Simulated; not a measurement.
# InP (P6_3mc): a series of runs, part 2 of 2

The steps go on from the part before.

## 10. Band structure, PBE

The input, input.yaml:

```yaml
crystal:
  lattice:
    - [4.1681106533, 0.0, 0.0]
    - [-2.0840553266, 3.6096897115, 0.0]
    - [0.0, 0.0, 6.83999007]
  atoms:
    - { symbol: In, position: [0.3333333333, 0.6666666667, 0.00019625] }
    - { symbol: In, position: [0.6666666667, 0.3333333333, 0.50019625] }
    - { symbol: P, position: [0.3333333333, 0.6666666667, 0.37480475] }
    - { symbol: P, position: [0.6666666667, 0.3333333333, 0.87480475] }
hamiltonian:
  xc: pbe
  pseudopotentials: { kind: nc, accuracy: standard }
kpoints:
  mp_grid: { grid: [7, 7, 4] }
  band_path:
    path:
      - [[0.0, 0.0, 0.0], [0.5, 0.0, 0.0], [0.3333333333, 0.3333333333, 0.0], [0.0, 0.0, 0.0], [0.0, 0.0, 0.5], [0.5, 0.0, 0.5], [0.3333333333, 0.3333333333, 0.5], [0.0, 0.0, 0.5]]
      - [[0.5, 0.0, 0.5], [0.5, 0.0, 0.0]]
      - [[0.3333333333, 0.3333333333, 0.0], [0.3333333333, 0.3333333333, 0.5]]
    npoints: 14
scf:
  occupations: { method: fermi_dirac, width: 0.05 }
  n_extra_bands: 10
output:
  forces: true
  stress: true
  eigenvalues: true
  fatbands: false
  write_density: true
  write_potential: true
  elf: true
  volumetric_format: npy
```

Potentials or basis: PseudoDojo standard (PBE files).

On the command line:

```console
> dft run input.yaml --threads 2 --pin off --max-ram 5120MiB --backend cpu --events-out ev --progress --plain --runs-dir out
```

What it wrote:

```text
Warning: RAYON_NUM_THREADS=2 ignored (pool sized by the plan → 2); use --threads N
scf.n_extra_bands = 10 over 18 filled bands (N_el = 36.0): the run solves 28 bands
Engine: dft, aarch64-unknown-linux-gnu
Pseudopotentials: kind: nc
Pseudopotential: In, nc, valence charge 13, recommended cutoff 952.398519 eV (normal), In.nc.paw (PseudoDojo's, or run here from an input of PseudoDojo's; its table is named by hamiltonian.pseudopotentials.accuracy)
Pseudopotential: P, nc, valence charge 5, recommended cutoff 598.650497 eV (normal), P.nc.paw (PseudoDojo's, or run here from an input of PseudoDojo's; its table is named by hamiltonian.pseudopotentials.accuracy)
Functional definition: PBE
  parameter kappa = 0.804
  parameter beta = 0.06672455060314922
  exchange = pbe_x(kappa = kappa, mu = beta*pi^2/3)
  correlation = pbe_c(beta = beta)
Crystal: 4 atoms, lattice volume = 102.912 Å³
Basis set: ecut = 952.398519 eV, 6827 PW (Γ), exchange–correlation on 90×90×144 points (8 copies of the dense FFT grid, shifted against one another)
Bands: 28, of which v1, the nominal top of the filled ones, is band 18 counted from 1 (17 counted from 0)
Symmetry: 12 space group operations
Space group: P63mc (ITA 186), of the structure as read, at distance tolerance 4.7e-5 Å
k-points: 24 of 196 (time reversal used)
[... 18 lines left out ...]
Internal energy: -3994.300128 eV  (E = F + TS)
E sigma→0 (E₀):  -3994.300137 eV
Entropy (-TS):   -0.000018 eV (-0.005 meV/atom)
Fermi energy:    7.254155 eV
--- Per-component energies (eV) ---
  E_band       = -108.204483
  E_kinetic    = 2416.979302
  E_local      = -3048.505298  (includes V_loc(G=0)·N_el)
  E_nonlocal   = -752.687593
  E_hartree    = 1014.058647
  E_xc         = -1203.054229
  E_vxc        = -752.101870  (∫ρ·V_xc dr)
  E_ewald      = -2421.090957
  E_smearing   = -0.000018  (= −TS)
  E_closure    = -0.000000  (closes the sum)
  Σ components = -3994.300146   (vs F -3994.300146, Δ=0.00e0)
--- Forces (eV/Å), atoms counted from 1 ---
  atom   1  In    -0.00000000    -0.00000000     0.00119013
  atom   2  In     0.00000000     0.00000000     0.00119013
  atom   3  P     -0.00000000    -0.00000000    -0.00120674
  atom   4  P      0.00000000     0.00000000    -0.00120674
  max |Σ_I F_I| component: 3.32e-5 eV/Å
--- Stress (GPa, compression-positive) ---
        1.819212      -0.000000       0.000000
       -0.000000       1.819212      -0.000000
        0.000000       0.000000       1.819300
  P = ⅓ Tr σ = 1.8192 GPa (18.192 kbar)
--- Band table (eV; the first three rows and the last of 24) ---
  k-point 0: bands = ["-7.4398", "-7.3311", "-7.3258", "-7.3258", "-7.3052", "-7.3052", "-7.2087", "-7.2087", "-7.1771", "-7.1771", "-4.5143", "-2.8599", "1.2418", "5.9051", "5.9051", "6.8040", "6.9073", "6.9073", "7.5580", "8.1016", "10.8623", "10.8623", "11.1553", "12.3488", "12.3488", "14.5484", "14.6562", "14.6562"]
  k-point 1: bands = ["-7.4242", "-7.3474", "-7.3235", "-7.3235", "-7.3089", "-7.3089", "-7.2034", "-7.2034", "-7.1810", "-7.1810", "-4.3437", "-3.2232", "1.9134", "5.2776", "6.0295", "6.0295", "6.7319", "6.7319", "8.2617", "8.6507", "11.0184", "11.0184", "11.0328", "12.0281", "12.0281", "13.6835", "15.1390", "15.1390"]
  k-point 2: bands = ["-7.3861", "-7.3861", "-7.3169", "-7.3169", "-7.3169", "-7.3169", "-7.1915", "-7.1915", "-7.1915", "-7.1915", "-3.8649", "-3.8649", "3.4436", "3.4436", "6.3561", "6.3561", "6.3561", "6.3561", "8.6700", "8.6700", "11.4526", "11.4526", "11.4526", "11.4526", "12.0726", "12.0726", "15.8026", "15.8026"]
  k-point 23: bands = ["-7.4608", "-7.4608", "-7.2764", "-7.2764", "-7.2696", "-7.2696", "-7.2021", "-7.2021", "-7.1888", "-7.1888", "-2.4344", "-2.4344", "1.3742", "1.3742", "3.9061", "3.9061", "5.4362", "5.4362", "9.4408", "9.4408", "11.6026", "11.6026", "12.3002", "12.3002", "13.6602", "13.6602", "15.6760", "15.6760"]
```

Run time: 38 s. Hardware: 2 threads of Arm Neoverse V1, shared host; peak memory 0.91 GiB.

What came out:

| Quantity | Value |
| --- | --- |
| Free energy | -3994.3001 eV |
| Pressure | 1.8 GPa |
| Band gap on the k mesh | 0.65 eV, direct |
| Band gap along the path | 0.65 eV, direct |

Levels at the corners of the path, in eV from the valence-band top:
```csv
point,band 14,band 15,band 16,band 17,band 18,band 19,band 20,band 21,band 22,band 23
Γ,-1.00,-1.00,-0.10,0.00,0.00,0.65,1.19,3.95,3.95,4.25
M,-4.84,-3.42,-2.28,-1.91,-0.98,1.86,2.51,3.67,4.77,5.56
K,-5.20,-3.80,-2.49,-2.49,-2.26,2.63,4.23,4.23,6.25,6.25
Γ,-1.00,-1.00,-0.10,0.00,0.00,0.65,1.19,3.95,3.95,4.25
A,-3.46,-0.55,-0.55,-0.55,-0.55,1.76,1.76,4.55,4.55,4.55
L,-5.63,-1.77,-1.77,-1.72,-1.72,1.76,1.76,3.31,3.31,6.57
H,-5.61,-3.17,-3.17,-1.42,-1.42,2.52,2.52,4.68,4.68,5.56
A,-3.46,-0.55,-0.55,-0.55,-0.55,1.76,1.76,4.55,4.55,4.55
L,-5.63,-1.77,-1.77,-1.72,-1.72,1.76,1.76,3.31,3.31,6.57
M,-4.84,-3.42,-2.28,-1.91,-0.98,1.86,2.51,3.67,4.77,5.56
K,-5.20,-3.80,-2.49,-2.49,-2.26,2.63,4.23,4.23,6.25,6.25
H,-5.61,-3.17,-3.17,-1.42,-1.42,2.52,2.52,4.68,4.68,5.56
```

Caveat: spin-orbit coupling is left out, which moves the levels of the heavy elements.
